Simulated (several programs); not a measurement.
**Many methods on one cell: SrClF (P4/nmm)**

SrClF (started from an entry of an open crystallographic database), relaxed with r2SCAN in the unnamed code, was computed with several methods. Space group P4/nmm (No. 129), tetragonal; a = 4.124 Å, c = 6.982 Å in the conventional setting, 19.79 Å³ an atom. The values are computed, spin-unpolarised, and not measurements.

```cif
data_structure
_symmetry_space_group_name_H-M 'P 1'
_symmetry_Int_Tables_number 1
_cell_length_a 4.1242
_cell_length_b 4.1242
_cell_length_c 6.9816
_cell_angle_alpha 90.000
_cell_angle_beta 90.000
_cell_angle_gamma 90.000
_cell_volume 118.75
loop_
_atom_site_label
_atom_site_type_symbol
_atom_site_fract_x
_atom_site_fract_y
_atom_site_fract_z
_atom_site_occupancy
Sr1 Sr 0.50000 0.00000 0.20005 1
Sr2 Sr 0.00000 0.50000 0.79995 1
Cl1 Cl 0.50000 0.00000 0.64539 1
Cl2 Cl 0.00000 0.50000 0.35461 1
F1 F 0.00000 0.00000 0.00000 1
F2 F 0.50000 0.50000 0.00000 1
```

Gaps and times are for a single point on this cell; volume and bulk modulus come from each method's own relaxation or energy curve at fixed shape, which is too stiff where a cell has free coordinates or axes. Times are rough, from shared hosts (Arm Neoverse V1), and each method has its own mesh and cell size. A double dagger marks a value from a curve with shape and coordinates held. PM6 (MOPAC), PM7 (MOPAC), GFN1-xTB (tblite), GFN2-xTB (tblite) treat a cluster of cells at its zone centre, which samples few k points: where these miss a band edge, the gap comes out too large for that reason alone. Gaps from k meshes are read at a limited set of points (mesh, symmetry points, PBE's band edges), so each method's own least gap may be somewhat smaller. xTB and the PM methods were fitted mostly to molecules, and can miss a solid's gap by electronvolts. Minimal bases can be far off for gaps. Times of the plane-wave rungs are withheld (a dash), since they come from other jobs, hosts and meshes; the meshes of hybrids and Hartree-Fock don't converge their gaps to the digits shown. GLLB-SC's gap includes the derivative discontinuity. G0W0 is at finite bands, cutoff and mesh. d marks a direct gap, i an indirect one (no mark: not told apart), a dash a value that wasn't computed or didn't pass its checks.

| method | kind | gap (eV) | own volume (Å³/atom) | bulk modulus (GPa) | atoms computed | processor time |
| --- | --- | --- | --- | --- | --- | --- |
| PBEsol | semilocal | – | 19.23 | – | 6 | – |
| light PBE (260 eV, its own mesh) | light plane-wave | 5.93 d | – | – | 6 | 1.6 s |
| PM7 (MOPAC) | semi-empirical | 10.89 | – | – | cluster | – |
| PM6 (MOPAC) | semi-empirical | 8.55 | – | – | cluster | – |
| GFN1-xTB (tblite) | tight binding | 5.50 | – | – | cluster | – |
| GFN2-xTB (tblite) | tight binding | 3.03 | – | – | cluster | – |
| LDA | semilocal | 5.64 d | 18.30 | – | 6 | – |
| PBE | semilocal | 5.94 d | 20.41 | 51‡ | 6 | – |
| PBE+SOC | semilocal | 5.90 d | – | – | 6 | – |
| PBE/SZV (CP2K) | small basis | 4.68 d | – | – | 6 | – |
| r2SCAN | semilocal | 6.51 d | 19.79 | 59‡ | 6 | – |
| G0W0@PBE (120 eV screening cutoff) | many-body | 8.55 | – | – | 6 | – |
| Hartree-Fock | exact exchange | 14.84 d | – | – | 6 | – |
| PBE/DZVP (CP2K) | small basis | 6.12 d | 20.65‡ | 52‡ | 6 | – |
| PBE0 | hybrid | 8.11 d | – | – | 6 | – |
| DDH-PBE0 | hybrid | 8.93 d | – | – | 6 | – |
| HSE06 | hybrid | 7.36 d | – | – | 6 | – |
| GLLB-SC (GPAW) | model potential | 10.10 | – | – | 6 | – |

Against HSE06 (7.36 eV) the nearest gap at the points sampled is that of PBE0 (+0.74 eV) and the farthest that of Hartree-Fock (+7.47 eV). HSE06 is only a yardstick of convenience: for gaps this wide it usually falls short of measured ones, so a larger value can be the better one.

Volumes against r2SCAN's: PBEsol -2.8 %, LDA -7.5 %, PBE +3.1 %.

Only the rows marked +SOC include spin-orbit coupling.
